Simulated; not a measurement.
**E(M) for NaVSe₂ (R-3m)**

```
Na V Se
1.0
     1.88153    1.08630    6.77054
    -1.88153    1.08630    6.77054
     0.00000   -2.17260    6.77054
Na V Se
1 1 2
Direct
  0.50000 0.50000 0.50000
  0.00000 0.00000 0.00000
  0.26389 0.26389 0.26389
  0.73611 0.73611 0.73611
```

The source of the geometry is a structure from the Materials Project; atoms and cell stay fixed.

The runs share PBE, 9×9×9 k mesh, Fermi–Dirac smearing of 0.05 eV. PAW means the program on its default frozen-core files; LAPW is all-electron LAPW. Site moments are integrated in spheres about the atoms, whose radii differ between the methods. Start moments of the first PAW run (μB): V2 2.

The total moment M of the cell is held by giving each spin its own Fermi level. Half their difference over μB is the field that would hold M, so μB·B = dF/dM. Energies count from each method's free run. The held moment starts on the atoms that carry the free run's moments.

The free PAW run: Site moments (μB): Na1 0.00, V2 1.87, Se3 -0.07, Se4 -0.07. Cell moment 2.00 μB.

```
M (μB/cell)  ΔF PAW (meV/cell)  ΔF LAPW (meV/cell)  B, PAW (T)  largest site moment, PAW (μB)  pressure, PAW (GPa)
       0.00             +472.3              +478.0           –                           0.00                 -2.1
       0.66             +415.8                   –       -2148                           0.66                 -1.5
       1.34             +245.3                   –           ?                           1.29                 -0.6
       1.80              +74.3                   –       -6813                           1.70                  0.2
       2.20              +78.4                   –       +8638                           1.92                  0.9
       2.50             +266.5              +265.1      +12303                           2.01                    ?
       3.00             +673.7              +670.9      +16104                           2.16                  2.3
```

**Question.** What belongs in the row "1.34", column "B, PAW (T)"?

**Answer.** -5549.

**Question.** Fill in "pressure, PAW (GPa)" for the row "2.50".

**Answer.** 1.4.

Against an unpolarised PAW run, spin polarisation gains 118.1 meV per atom; the pressure goes from -2.1 to 0.8 GPa, the usual magnetovolume effect: the magnetic state wants the larger volume.

Separate runs put a uniform field on the spins (g = 2):

```json
{"field (T)": "200", "M PAW (μB/cell)": "2.000", "M LAPW (μB/cell)": "2.000"}
{"field (T)": "1000", "M PAW (μB/cell)": "2.000", "M LAPW (μB/cell)": "2.000"}
{"field (T)": "3000", "M PAW (μB/cell)": "2.001", "M LAPW (μB/cell)": "2.001"}
```

The rows needn't lie on one branch: at M = 0 the run is unmagnetised, so slopes across such rows needn't follow B.

The runs typed with the search for lower states off end where their start leads. These are results for the start and cell typed. The real compound can order otherwise, in a larger cell, or not at all, since semilocal functionals without spin fluctuations often overstate magnetism; near a collapse of the moment, mesh and smearing move it by tens of per cent.

Run times: 19 timed runs behind this (inputs of 4 atoms) took 15 s to 3.4 min of wall time each (median 47 s), on 2 threads of Arm Neoverse N1. Launch command: `dft run input.yaml --threads 2 --pin off --max-ram 6144MiB --backend cpu --events-out ev --progress --plain --runs-dir out`. The hosts were shared, and the program was a development build.
